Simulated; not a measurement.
**ThGa2**

**What was measured.** A cell as deposited of tetragonal ThGa2 (space group I4_1/amd), temperature not stated, from the Crystallography Open Database (1984), has a, c = 4.247, 14.701 Å and 22.10 Å³/atom.

Level of theory: DFT, PBE, scalar-relativistic, no spin polarisation; plane waves to 420 eV with PAW datasets, Γ-centred 10×10×10 mesh, 0.05 eV Gaussian smearing; PAW files: the program's generated set soft_2.

```
CELL_PARAMETERS angstrom
-2.13570 2.13570 7.37264
2.13570 -2.13570 7.37264
2.13570 2.13570 -7.37264
ATOMIC_POSITIONS crystal
Th 0.00000 0.00000 0.00000
Th 0.75000 0.25000 0.50000
Ga 0.41673 0.41673 0.00000
Ga 0.16673 0.66673 0.50000
Ga 0.33327 0.83327 0.50000
Ga 0.58327 0.58327 0.00000
```

The chain of runs began from a cell as deposited in COD, expanded in volume.

The cell above was scaled in volume, and shape and atoms were relaxed at each volume within its symmetry. Energies are counted from the cell above.

```tsv
V (Å³/atom)	ΔE (meV/atom)	P from the stress (GPa)
21.186	22.18	6.08
21.522	11.37	4.23
21.970	2.73	1.99
22.419	0.00	0.00
22.867	2.58	-1.79
23.316	9.87	-3.38
23.988	28.57	-5.46
24.661	55.28	-7.21
```

**Question.** Do the energies and the pressures agree? Compare −ΔE/ΔV between neighbouring points (1 meV/Å³ = 0.1602 GPa) with the mean of their pressures.

**Answer.** 
```json
{"interval (Å³/atom)": "21.19 to 21.52", "−ΔE/ΔV (GPa)": "5.1", "mean P (GPa)": "5.2"}
{"interval (Å³/atom)": "21.52 to 21.97", "−ΔE/ΔV (GPa)": "3.1", "mean P (GPa)": "3.1"}
{"interval (Å³/atom)": "21.97 to 22.42", "−ΔE/ΔV (GPa)": "1.0", "mean P (GPa)": "1.0"}
{"interval (Å³/atom)": "22.42 to 22.87", "−ΔE/ΔV (GPa)": "-0.9", "mean P (GPa)": "-0.9"}
{"interval (Å³/atom)": "22.87 to 23.32", "−ΔE/ΔV (GPa)": "-2.6", "mean P (GPa)": "-2.6"}
{"interval (Å³/atom)": "23.32 to 23.99", "−ΔE/ΔV (GPa)": "-4.5", "mean P (GPa)": "-4.4"}
{"interval (Å³/atom)": "23.99 to 24.66", "−ΔE/ΔV (GPa)": "-6.4", "mean P (GPa)": "-6.3"}
```
They differ by 0.03 GPa at most.

**Question.** What do the two routes give for V0, B0 and B0′?

**Answer.** A third-order Birch–Murnaghan fit of the energies: V0 = 22.42 Å³/atom, B0 = 94 GPa, B0′ = 4.7. A polynomial of P in ln V, with B = −dP/d ln V at P = 0: V0 = 22.42 Å³/atom, B0 = 94 GPa, B0′ = 4.7.

B0·V0 = 94.5 GPa × 22.42 Å³ = 13.22 eV/atom sets the scale: near the minimum ΔE ≈ ½ B0 V0 x², with x = V/V0 − 1, and a pressure of 0.9 GPa squeezes the volume by about 1 %. At the ends of the curve: x = −5.5 % predicts 19.9 meV/atom and the run gives 22.2; x = +10.0 % predicts 66.2 meV/atom and the run gives 55.3. Compression costs more and expansion less than the parabola says, since the crystal stiffens as it shrinks; B0′ measures that.

**Against experiment.** PBE gives 4.271, 14.745 Å and 22.42 Å³/atom, +1.5 % in volume (+0.5 % in length) from the database's cell. PBE usually overestimates volumes by a few per cent.

For elements this heavy, spin–orbit coupling would shift levels and gaps; it isn't included here. The run is a metal.

Wall times with 6 atoms in the input, where recorded: PBE fixed-volume relaxation (7 runs), 26 to 47 s each; PBE single point, 82 s. They ran on 4 threads of Arm Neoverse V1. Launch command: `dft run input.yaml --threads 4 --pin off --max-ram 8192MiB --backend cpu --events-out ev --progress --plain --runs-dir out`. The times give a sense of scale, and aren't a controlled comparison. The hosts were shared with other jobs. The program was a development build.
